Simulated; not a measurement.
## A run on TiCo$_{3}$ that went wrong

Intended: TiCo$_{3}$, PBE, plane waves and PAW. The input:

```yaml
crystal:
  lattice:
    - [3.614, 0.0, 0.0]
    - [0.0, 3.614, 0.0]
    - [0.0, 0.0, 3.614]
  atoms:
    - { symbol: Ti, position: [0.0, 0.0, 0.0] }
    - { symbol: Co, position: [0.0, 0.5, 0.5] }
    - { symbol: Co, position: [0.5, 0.0, 0.5] }
    - { symbol: Co, position: [0.5, 0.5, 0.0] }
basis:
  ecutwfc: 420
kpoints:
  mp_grid: { grid: [12, 12, 12] }
hamiltonian:
  xc: pbe
scf:
  occupations: { method: gaussian, width: 0.1 }
output:
  forces: true
  stress: true
  eigenvalues: true
```

Command:

```bash
dft run input.yaml --threads 1 --pin off --max-ram 2560MiB --backend cpu --events-out ev --progress --plain --runs-dir out
```

From the log (HF is the Harris–Foulkes energy, dr2 the density residual in eV):

```text
Pseudopotential: Ti, paw, valence charge 12, recommended cutoff 420 eV (normal)
Pseudopotential: Co, paw, valence charge 17, recommended cutoff 420 eV (normal)
Crystal: 4 atoms, lattice volume = 47.202 Å³
Basis set: ecut = 420 eV, 925 PW (Γ), exchange–correlation on 50×50×50 points (8 copies of the dense FFT grid, shifted against one another)
Bands: 38, of which v1, the nominal top of the filled ones, is band 32 counted from 1 (31 counted from 0)
Symmetry: 48 space group operations
Space group: Pm-3m (ITA 221), of the structure as read, at distance tolerance 3.6e-5 Å
k-points: 84 of 1728
Initial density: superposition of atomic densities, corrected by the library's trained network
SCF iter   1: HF=-17879.095948 eV  Δρ=6.18e-3  dr2=1.03e-2
SCF iter   2: HF=-17879.096480 eV  Δρ=2.52e-3  dr2=1.81e-3
SCF iter   3: HF=-17879.096389 eV  Δρ=6.25e-4  dr2=1.58e-4
SCF iter   4: HF=-17879.096386 eV  Δρ=1.71e-4  dr2=8.50e-6
SCF iter   5: HF=-17879.096449 eV  Δρ=8.18e-5  dr2=1.08e-6
SCF iter   6: HF=-17879.096449 eV  Δρ=2.22e-5  dr2=1.55e-7
SCF iter   7: F=-17879.096449 eV  HF=-17879.096449 eV  Δρ=1.49e-5  dr2=6.74e-8
SCF 1 converged in 7 iterations: F = -17879.096449 eV  dr2 = 6.74e-8
SCF converged after 7 iterations
Free energy (F): -17879.096449 eV
E sigma→0 (E₀):  -17879.081491 eV
Entropy (-TS):   -0.029916 eV (-7.479 meV/atom)
Fermi energy:    17.483440 eV
--- Forces (eV/Å), atoms counted from 1 ---
  atom   1  Ti    -0.00000000     0.00000000    -0.00000000
  atom   2  Co     0.00000000    -0.00000000     0.00000000
  atom   3  Co     0.00000000    -0.00000000     0.00000000
  atom   4  Co     0.00000000     0.00000000     0.00000000
--- Stress (GPa, compression-positive) ---
       -6.471124      -0.000000       0.000000
        0.000000      -6.471124       0.000000
        0.000000       0.000000      -6.471124
  P = ⅓ Tr σ = -6.4711 GPa (-64.711 kbar)
```

Task: What is the cause?
A. Fixed occupations on a metal
B. Lattice vectors in bohr read as angstrom
C. No spin polarisation on a magnet
D. A cutoff meant in rydberg typed as eV
E. A key that the program doesn't know

Result: C. Without spin the run can't find the magnetic state. The cure is spin polarisation with moments.

The change to the input:

```diff
 crystal:
   atoms:
-    - { symbol: Ti, position: [0.0, 0.0, 0.0] }
-    - { symbol: Co, position: [0.0, 0.5, 0.5] }
-    - { symbol: Co, position: [0.5, 0.0, 0.5] }
-    - { symbol: Co, position: [0.5, 0.5, 0.0] }
+    - { symbol: Ti, position: [0.0, 0.0, 0.0], spin: -0.43 }
+    - { symbol: Co, position: [0.0, 0.5, 0.5], spin: 1.24 }
+    - { symbol: Co, position: [0.5, 0.0, 0.5], spin: 1.24 }
+    - { symbol: Co, position: [0.5, 0.5, 0.0], spin: 1.24 }
+magnetization:
+  spin_polarized: true
```

The mended run converges, with a pressure of -1.49 GPa, no gap, site moments (μB) Ti -0.40, Co +1.12 (×3). The faulty run's energy lay 20.4 meV per atom higher.

The mended run took 71 s on 1 thread of Intel(R) Xeon(R) Processor @ 2.50GHz (Skylake/Cascade Lake) (shared host), peak memory 0.61 GiB.